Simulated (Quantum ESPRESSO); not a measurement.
## NiTe (Imgreite) under changes of volume

One of the cells (18.150 Å³/atom); the others are scaled copies at fixed shape and fractional positions:

```xyz
4
Lattice="3.9570 0.0000 0.0000 -1.9785 3.4269 0.0000 0.0000 0.0000 5.3540" Properties=species:S:1:pos:R:3 pbc="T T T"
Te    1.9785    1.1423    4.0155
Te    0.0000    2.2846    1.3385
Ni    0.0000    0.0000    2.6770
Ni    0.0000    0.0000    0.0000
```

* Program: Quantum ESPRESSO 7.5
* Functional: PBEsol
* Potentials or basis: PseudoDojo 0.4.1 SR PBEsol standard
* Cutoff: 1333 eV
* Density cutoff: 5333 eV
* k mesh: 3 × 3 × 2
* Occupations: fermi-dirac, width 0.05 eV
* Spin: collinear spin, ferromagnetic start
* Starting moments: [0.0, 0.0, 1.0, 1.0] μB

```tsv
volume (Å³/atom)	energy over the lowest point (meV/atom)	pressure (GPa)
17.061	8.76	4.8
17.424	1.27	2.0
17.787	0.00	-0.5
18.150	?	?
18.513	13.26	-4.6
18.876	26.45	-6.3
19.239	43.21	-7.7
```

What does the run at 18.150 Å³/atom give?

Energy over the lowest point 4.23 meV/atom; pressure -2.7 GPa.

Worked out: A Birch-Murnaghan fit of order 3 (a polynomial in V^(-2/3)) to the other rows has its minimum at 17.68 Å³/atom with B0 = V·E''(V) = 122 GPa and B' = 5.7 at fixed shape and positions, which overstates the stiffness. It gives 4.25 meV/atom at 18.150 Å³/atom, against the run's 4.23, and -dE/dV = -3.0 GPa, against -2.7.

Energies are extrapolated to zero smearing.

Caveats: all runs use coarse meshes.

Run times: 7 timed runs behind this (PBEsol single point; inputs of 4 atoms) took 56 s to 4 min of wall time each (median 65 s), on one thread of AMD EPYC 7B13 (Zen 3). Launch command: `OMP_NUM_THREADS=1 pw.x -in pw.in > pw.out`. The hosts were shared, so the times are rough.
